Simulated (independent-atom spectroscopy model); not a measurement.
## X-ray fluorescence of KAs₄IO₆

Material: KAs₄IO₆, density 4.212 g/cm³ (from a cell in the Crystallography Open Database). Simulated primary fluorescence of a thick homogeneous sample (Sherman equation, xraylib cascade cross sections); no secondary enhancement or detector response. Only a fixed set of main lines is modelled (Kα, Kβ; from Sc Lℓ, Lη, Lα, Lβ1-4,6,15, Lγ1-3; from Gd Mα and Mβ, which are rough), and Siegbahn partners within 80 eV are merged at their weighted mean. Lines under 1 keV or 0.3 % are left out.

Conditions: 8.048 keV photons, incidence 90°, take-off 30° from the surface.

```
energy (keV)  assignment  relative intensity  depth (μm)
       1.282    As Lα1,2                 3.0        0.48
       1.317      As Lβ1                 1.5        0.51
       3.313     K Kα1,2                43.2         1.8
       3.485        I Lℓ                 3.2         2.0
       3.590     K Kβ1,3                 6.0         2.2
       3.780        I Lη                 1.4         2.2
       3.936     I Lα1,2               100.0         2.4
       4.221       I Lβ1                64.1         2.8
       4.292     I Lβ3,4                25.5         2.9
       4.371       I Lβ6                 1.0         3.0
       4.508    I Lβ2,15                19.1         3.2
       4.803       I Lγ1                 9.3         2.8
       5.065     I Lγ2,3                 5.3         2.8
```

The depth is the 1/e sampling depth of each line in this geometry.

No peak is listed for O: its lines are not excited, lie outside the range or fall under the cut.
